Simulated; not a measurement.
# GdAg: how the settings move a single-point run

Aim: see which settings change the result for GdAg, by how much, and at what cost.

Method: reference: DFT, PBE+U, all-electron LAPW, scalar-relativistic.

**1. The structure to begin with**

Symmetry: Pm-3m, No. 221, cubic system. The conventional cell has a = 3.653 Å, b = 3.653 Å, c = 3.653 Å, α = 90.00°, β = 90.00°, γ = 90.00°. Around Gd (site symmetry m-3m) lie 8 Ag at 3.16 Å. Ag (site symmetry m-3m) has 8 Gd at 3.16 Å as nearest neighbours.

As a file:

```
CELL_PARAMETERS angstrom
3.65300 0.00000 0.00000
0.00000 3.65300 0.00000
0.00000 0.00000 3.65300
ATOMIC_POSITIONS crystal
Gd 0.50000 0.50000 0.50000
Ag 0.00000 0.00000 0.00000
```

**2. Reference**

The input, input.yaml:

```yaml
crystal:
  lattice:
    - [3.653, 0.0, 0.0]
    - [0.0, 3.653, 0.0]
    - [0.0, 0.0, 3.653]
  atoms:
    - { symbol: Gd, position: [0.5, 0.5, 0.5], spin: 7.0 }
    - { symbol: Ag, position: [0.0, 0.0, 0.0] }
magnetization:
  spin_polarized: true
kpoints:
  mp_grid: { grid: [9, 9, 9] }
scf:
  occupations: { method: fermi_dirac, width: 0.1 }
hamiltonian:
  xc: pbe
  pseudopotentials: { kind: all_electron, lapw: { basis_error: 0.0005 } }
  hubbard: { sites: [{ species: Gd, l: f, u_eff: 1.5 }] }
output:
  forces: true
  stress: true
  eigenvalues: true
  hubbard: { sites: [{ species: Gd, l: f }, { species: Ag, l: d }] }
  populations: true
```

The run is started by

```sh
$ dft run input.yaml --threads 1 --pin off --max-ram 3072MiB --backend cpu --events-out ev --progress --plain --runs-dir out
```

Excerpt of the output:

```text
[...]
Basis set: ecut = 218.95198887936834 eV, 365 PW (Γ), exchange–correlation at level 2
[...]
Magnetic group: BNS 221.92 (UNI 1594), of the structure as read, at distance tolerance 3.7e-5 Å
k-points: 35 of 729
[...]
SCF iter   1: F=—  HF=-451350.680230 eV  |F-HF|=—  |Δ(HF+E_count)|=         —  Δρ=1.11e-2 (↑1.11e-2 ↓1.00e-2)  dr2=2.07e-1  dr2_m=8.41e-3  M=7.323 μB ∫|m|=7.335 μB  β_m=0.30  ethr=3.90e-4  ⟨swp⟩=2.5  Hψ=16093  notcnv=0
[...]
preconditioner: auto → Kerker (q_TF=auto, 2.767 Å⁻¹)  [metal: Δε(μ)=0.014 eV  Ē_g=10.850 eV  σ=0.100 eV  W_gap=0.03  n_scr=18 (ndim 8)  ℏωp=27.6 eV  f_vac=0.000  D(μ)=1.80/eV (n_scr^D=18)]
[...]
SCF iter   2: F=—  HF=-451350.102916 eV  |F-HF|=—  |Δ(HF+E_count)|=   5.77e-1  Δρ=6.54e-3 (↑4.33e-3 ↓6.54e-3)  dr2=1.01e-1  dr2_m=2.01e-3  M=7.258 μB ∫|m|=7.267 μB  β_m=0.29  ethr=3.90e-4  ⟨swp⟩=3.0  Hψ=7962  notcnv=0
[...]
SCF iter  10: F=—  HF=-451350.154180 eV  |F-HF|=—  |Δ(HF+E_count)|=   3.72e-7  Δρ=5.58e-6 (↑5.58e-6 ↓5.21e-6)  dr2=4.39e-8  dr2_m=1.38e-9  M=7.329 μB ∫|m|=7.339 μB  β_m=0.96  ethr=2.11e-9  ⟨swp⟩=2.5  Hψ=7661  notcnv=0
SCF iter  11: F=-451350.154180 eV  HF=-451350.154180 eV  |F-HF|=5.82e-10  |Δ(HF+E_count)|=   3.06e-8  Δρ=1.63e-6 (↑1.41e-6 ↓1.63e-6)  dr2=1.15e-9  dr2_m=5.58e-10  M=7.329 μB ∫|m|=7.340 μB  ethr=8.28e-11  ⟨swp⟩=2.5  Hψ=7687  notcnv=0
[...]
SCF converged after 11 iterations
Magnetization: 7.3290 μB (30.1645 up, 22.8355 down)
[...]
Free energy (F): -451350.154180 eV
[...]
E sigma→0 (E₀):  -451350.121655 eV
[...]
Fermi energy:    16.514295 eV
[...]
  P = ⅓ Tr σ = 1.4826 GPa (14.826 kbar)
[...]
```

Run time: 42 s. Hardware: 1 thread of Arm Neoverse V1, shared host; peak memory 0.52 GiB.

**3. Changing settings: mp_grid.grid [7, 7, 7]**

Edit input.yaml of step 2 so:

```diff
@@ -11,3 +11,3 @@
 kpoints:
-  mp_grid: { grid: [9, 9, 9] }
+  mp_grid: { grid: [7, 7, 7] }
 scf:
@@ -22,3 +22,2 @@
   eigenvalues: true
-  hubbard: { sites: [{ species: Gd, l: f }, { species: Ag, l: d }] }
   populations: true
```

The run is started by

```sh
$ dft run input.yaml --threads 1 --pin off --max-ram 3072MiB --backend cpu --events-out ev --progress --plain --runs-dir out
```

Output:

```text
Gd: projections on atomic orbitals take those of the free atom 1s2 2s2 2p6 3s2 3p6 3d10 4s2 4p6 4d10 4f7 5s2 5p6 5d1 6s2, of charge +0.00 (hamiltonian.pseudopotentials.projection_atoms)
Ag: projections on atomic orbitals take those of the free atom 1s2 2s2 2p6 3s2 3p6 3d10 4s2 4p6 4d10 5s1, of charge +0.00 (hamiltonian.pseudopotentials.projection_atoms)
LAPW: plane waves up to 7.581 Å⁻¹, error target 5.0e-4 eV per atom; small_component_spin mean_spin; Ag in spheres of 1.552 Å, 19 of its electrons in bands, Dirac shells []; Gd in spheres of 1.612 Å, 34 of its electrons in bands, Dirac shells []
Engine: dft
Pseudopotentials: kind: all_electron
Pseudopotential: Gd, LAPW, valence charge 34, Koelling and Harmon's equation, gaussian nucleus
Pseudopotential: Ag, LAPW, valence charge 19, Koelling and Harmon's equation, gaussian nucleus
Functional definition: PBE
  parameter kappa = 0.804
  parameter beta = 0.06672455060314922
  exchange = pbe_x(kappa = kappa, mu = beta*pi^2/3)
  correlation = pbe_c(beta = beta)
Crystal: 2 atoms, lattice volume = 48.747 Å³
Basis set: ecut = 218.95198887936834 eV, 365 PW (Γ), exchange–correlation at level 2
Bands: 36, of which v1, the nominal top of the filled ones, is band 27 counted from 1 (26 counted from 0)
Symmetry: 48 space group operations
Space group: Pm-3m (ITA 221), of the structure as read, at distance tolerance 3.7e-5 Å
Magnetic group: BNS 221.92 (UNI 1594), of the structure as read, at distance tolerance 3.7e-5 Å
k-points: 20 of 343
Non-local potential: Gd, projectors of the file, none
Non-local potential: Ag, projectors of the file, none
Initial density: superposition of atomic densities (chi_scale 0.1, normalization cell)
Starting moments: Σ|m| = 7 μB on 1 of 2 sites
Initial wavefunctions: plane waves of lowest kinetic energy (no species holds an atomic orbital)
Functional: x = pbe(κ = 0.804, μ = 0.2195149727645171), c = pbe(β = 0.06672455060314922)
iter 1 solved again at ethr=4.12e-4 eV; its pass at ethr=1.00e-1 eV (dr2=2.18e-1 eV) is discarded
SCF iter   1: F=—  HF=-451350.677765 eV  |F-HF|=—  |Δ(HF+E_count)|=         —  Δρ=1.16e-2 (↑1.16e-2 ↓1.07e-2)  dr2=2.19e-1  dr2_m=1.29e-2  M=7.435 μB ∫|m|=7.438 μB  β_m=0.30  ethr=4.12e-4  ⟨swp⟩=2.5  Hψ=9191  notcnv=0
Mixer restart at iter 1: flushing history
preconditioner: auto → Kerker (q_TF=auto, 2.767 Å⁻¹)  [metal: Δε(μ)=0.088 eV  Ē_g=10.831 eV  σ=0.100 eV  W_gap=0.21  n_scr=18 (ndim 8)  ℏωp=27.6 eV  f_vac=0.000  D(μ)=2.22/eV (n_scr^D=18)]
spin=Collinear: Kerker preconditioning applied to the charge; magnetization (m = ρ↑ − ρ↓) channel mixes plain (no charge-response kernel on spin).
SCF iter   2: F=—  HF=-451350.092896 eV  |F-HF|=—  |Δ(HF+E_count)|=   5.85e-1  Δρ=6.85e-3 (↑4.49e-3 ↓6.85e-3)  dr2=9.47e-2  dr2_m=3.95e-3  M=7.382 μB ∫|m|=7.383 μB  β_m=0.29  ethr=4.12e-4  ⟨swp⟩=3.0  Hψ=4540  notcnv=0
SCF iter   3: F=—  HF=-451350.085458 eV  |F-HF|=—  |Δ(HF+E_count)|=   7.44e-3  Δρ=5.51e-3 (↑3.66e-3 ↓5.51e-3)  dr2=4.95e-2  dr2_m=3.09e-3  M=7.416 μB ∫|m|=7.418 μB  β_m=0.63  ethr=1.79e-4  ⟨swp⟩=2.0  Hψ=4230  notcnv=0
SCF iter   4: F=—  HF=-451350.142241 eV  |F-HF|=—  |Δ(HF+E_count)|=         —  Δρ=1.59e-3 (↑1.17e-3 ↓1.59e-3)  dr2=5.90e-3  dr2_m=1.84e-4  M=7.498 μB ∫|m|=7.501 μB  β_m=0.80  ethr=9.34e-5  ⟨swp⟩=2.1  Hψ=4122  notcnv=0
the basis was enlarged: its passes take 436.0 KiB over the memory plan, 2 of 2 planned eigensolver slots
SCF iter   5: F=—  HF=-451350.148944 eV  |F-HF|=—  |Δ(HF+E_count)|=   6.70e-3  Δρ=9.08e-4 (↑6.95e-4 ↓9.08e-4)  dr2=2.54e-3  dr2_m=4.36e-5  M=7.513 μB ∫|m|=7.516 μB  β_m=0.90  ethr=1.11e-5  ⟨swp⟩=2.5  Hψ=4271  notcnv=0
SCF iter   6: F=—  HF=-451350.151843 eV  |F-HF|=—  |Δ(HF+E_count)|=   2.90e-3  Δρ=3.58e-4 (↑3.13e-4 ↓3.58e-4)  dr2=6.06e-4  dr2_m=1.46e-6  M=7.531 μB ∫|m|=7.535 μB  β_m=0.66  ethr=4.78e-6  ⟨swp⟩=2.8  Hψ=4433  notcnv=0
SCF iter   7: F=—  HF=-451350.151064 eV  |F-HF|=—  |Δ(HF+E_count)|=   7.79e-4  Δρ=2.12e-4 (↑2.04e-4 ↓2.12e-4)  dr2=2.13e-4  dr2_m=8.95e-8  M=7.532 μB ∫|m|=7.536 μB  β_m=0.68  ethr=1.14e-6  ⟨swp⟩=2.3  Hψ=4329  notcnv=0
iter 8 solved again at ethr=3.58e-8 eV; its pass at ethr=4.02e-7 eV (dr2=1.90e-5 eV) is discarded
SCF iter   8: F=—  HF=-451350.150948 eV  |F-HF|=—  |Δ(HF+E_count)|=   1.16e-4  Δρ=8.29e-5 (↑8.26e-5 ↓8.29e-5)  dr2=1.90e-5  dr2_m=5.84e-8  M=7.535 μB ∫|m|=7.539 μB  β_m=0.84  ethr=3.58e-8  ⟨swp⟩=2.1  Hψ=7312  notcnv=0
SCF iter   9: F=—  HF=-451350.150957 eV  |F-HF|=—  |Δ(HF+E_count)|=   9.59e-6  Δρ=2.18e-5 (↑1.85e-5 ↓2.18e-5)  dr2=9.13e-7  dr2_m=9.23e-9  M=7.536 μB ∫|m|=7.540 μB  β_m=0.92  ethr=3.58e-8  ⟨swp⟩=2.6  Hψ=4367  notcnv=0
SCF iter  10: F=—  HF=-451350.150957 eV  |F-HF|=—  |Δ(HF+E_count)|=   4.67e-7  Δρ=5.09e-6 (↑4.54e-6 ↓5.09e-6)  dr2=3.66e-8  dr2_m=6.03e-10  M=7.536 μB ∫|m|=7.540 μB  β_m=0.96  ethr=1.72e-9  ⟨swp⟩=2.7  Hψ=4442  notcnv=0
SCF iter  11: F=-451350.150957 eV  HF=-451350.150957 eV  |F-HF|=1.80e-9  |Δ(HF+E_count)|=   4.38e-8  Δρ=1.50e-6 (↑1.20e-6 ↓1.50e-6)  dr2=3.34e-9  dr2_m=1.87e-10  M=7.536 μB ∫|m|=7.540 μB  ethr=6.91e-11  ⟨swp⟩=3.0  Hψ=4570  notcnv=0
SCF 1 converged in 11 iterations: F = -451350.150957 eV  dr2 = 3.34e-9
SCF converged after 11 iterations
Magnetization: 7.5361 μB (30.2680 up, 22.7320 down)
Absolute magnetization: 7.5400 μB (∫|ρ↑−ρ↓|)
Spin contamination: 0.0142 ħ² per cell (⟨S²⟩ above its minimum at these occupations)
Per-site moments (μB) at R_I (Å): [(7.285555231452012, 1.6118867200861409), (0.07374711366585274, 1.5517040327972378)]
Free energy (F): -451350.150957 eV
Harris-Foulkes:  -451350.150957 eV  (|F-HF|=1.80e-9)
Internal energy: -451350.081833 eV  (E = F + TS)
E sigma→0 (E₀):  -451350.116395 eV
Entropy (-TS):   -0.069124 eV (-34.562 meV/atom)
Fermi energy:    16.535122 eV
--- Per-component energies (eV) ---
  E_band       = -2989.880629
  E_kinetic    = 484623.154939
  E_xc         = -10870.998590
  E_hubbard    = 0.048790  (on-site DFT+U / exact-exchange correction)
  E_vhub       = -5.196270  (the Hubbard potential's part of the band-sum identity)
  E_electrostatic = -925102.286972  (all electrons and nuclei)
  E_smearing   = -0.069124  (= −TS)
  E_closure    = -0.000000  (closes the sum)
  E_atoms      = -451332.763360  (free atoms, spherical and without spin; not in F)
  Σ components = -451350.150957   (vs F -451350.150957, Δ=0.00e0)
  Basis errors (estimates in eV, not in F): energy 1.4e-4 per atom: plane waves 1.1e-4 (5.7e-5 summed), levels above the bands 2.5e-28, relativity 1.3e-7, radial functions 2.5e-5, core shells 8.6e-8; eigenvalues (radial functions only) 8.4e-7; not estimated: angular momenta, meshes, grids; target (lapw.basis_error) 5.0e-4; muffin-tin radii Ag 1.552 Å, Gd 1.612 Å
--- Forces (eV/Å), atoms counted from 1 ---
  atom   1  Gd    -0.00000000    -0.00000000     0.00000000
  atom   2  Ag     0.00000000     0.00000000     0.00000000
  max |Σ_I F_I| component: 1.38e-30 eV/Å
--- Stress (GPa, compression-positive) ---
        1.451345       0.000000       0.000000
        0.000000       1.451345      -0.000000
        0.000000      -0.000000       1.451345
  P = ⅓ Tr σ = 1.4513 GPa (14.513 kbar)
--- Band table (eV; the first three rows and the last of 40) ---
  k-point 0 ↑: bands = ["-256.0140", "-256.0140", "-256.0140", "-127.5422", "-127.5422", "-127.5298", "-127.5298", "-127.5298", "-75.9587", "-39.4058", "-39.4058", "-39.4058", "-29.0914", "-6.3287", "-6.3287", "-6.3287", "10.1285", "10.5853", "10.5853", "10.5853", "10.5956", "10.5956", "10.5956", "10.6253", "11.0422", "11.0422", "11.8290", "11.8290", "11.8290", "16.6182", "16.6182", "20.6289", "20.6289", "20.6289", "22.4164", "22.4164"]
  k-point 1 ↑: bands = ["-256.0140", "-256.0140", "-256.0140", "-127.5422", "-127.5422", "-127.5298", "-127.5298", "-127.5298", "-75.9587", "-39.4066", "-39.4057", "-39.4057", "-29.0880", "-6.3965", "-6.3239", "-6.3239", "10.4480", "10.5408", "10.5800", "10.5802", "10.5802", "10.5991", "10.5991", "10.6071", "11.1440", "11.1701", "11.8269", "11.8269", "11.8677", "16.5460", "16.6544", "19.6424", "19.6424", "20.5786", "21.4526", "23.6628"]
  k-point 2 ↑: bands = ["-256.0140", "-256.0140", "-256.0140", "-127.5422", "-127.5422", "-127.5298", "-127.5298", "-127.5298", "-75.9586", "-39.4083", "-39.4056", "-39.4056", "-29.0803", "-6.5450", "-6.3131", "-6.3131", "10.4752", "10.5463", "10.5582", "10.5582", "10.5696", "10.6180", "10.6180", "11.2352", "11.3460", "11.5673", "11.8249", "11.8249", "11.9520", "16.1522", "16.3731", "18.4964", "18.4964", "20.4651", "20.7958", "25.6187"]
  k-point 19 ↓: bands = ["-249.9956", "-249.9956", "-249.9956", "-121.5749", "-121.5749", "-121.5722", "-121.5722", "-121.5722", "-75.9369", "-39.3888", "-39.3888", "-39.3888", "-25.8548", "-4.2463", "-4.2458", "-4.2458", "11.5267", "11.5965", "11.5965", "12.2177", "12.2177", "14.9558", "15.5781", "15.5781", "17.0263", "17.3370", "17.3370", "17.3385", "17.4111", "17.4280", "17.4280", "19.8711", "22.0977", "22.0977", "22.5520", "24.8313"]
Occupation matrices written to <dir>
--- Löwdin populations: 2 sites ---
  site symbol       q [e]    m [muB]
     0     Gd     64.1744     7.5065
     1     Ag     46.6648     0.0033
  spilling = 0.001448 (of n_electrons = 111.000000)
```

It took 28 s on 1 thread of Arm Neoverse V1, shared host; peak memory 0.44 GiB.

Changing the k-point mesh moves the energy by +1.6 meV/atom, and the absolute moment goes from 7.34 to 7.54 μB. The energy is not variational in the mesh, so the sign tells nothing. Cost: 28 s against 42 s.

**4. Side by side**

```
                      run     ending  energy change  pressure (GPa)  abs. moment (μB)  force (eV/Å)  cycles  time
                reference  converged              0             1.5              7.34          0.00      11  42 s
1: mp_grid.grid [7, 7, 7]  converged  +1.6 meV/atom             1.5              7.54          0.00      11  28 s
```

Times don't compare one to one where runs were asked for different outputs or read a saved state (see the inputs); cycles may leave out searches for a lower state.

Residual by cycle in the longest SCF loop of each run; runs are numbered as in the table. The quantity is the density residual dr2, in eV.

```
cycle  reference    run 1
    1      0.207    0.219
    2      0.101   0.0947
    3     0.0547   0.0495
    4    0.00894   0.0059
    5    0.00385  0.00254
    6     7.7e-4   6.1e-4
    7     2.7e-4   2.1e-4
    8     2.6e-5   1.9e-5
    9     1.1e-6   9.1e-7
   10     4.4e-8   3.7e-8
   11     1.1e-9   3.3e-9
```

Changing the k-point mesh moves the energy by +1.6 meV/atom, and the absolute moment goes from 7.34 to 7.54 μB. Sampling errors of the energy have no fixed sign. Cost: 28 s against 42 s.
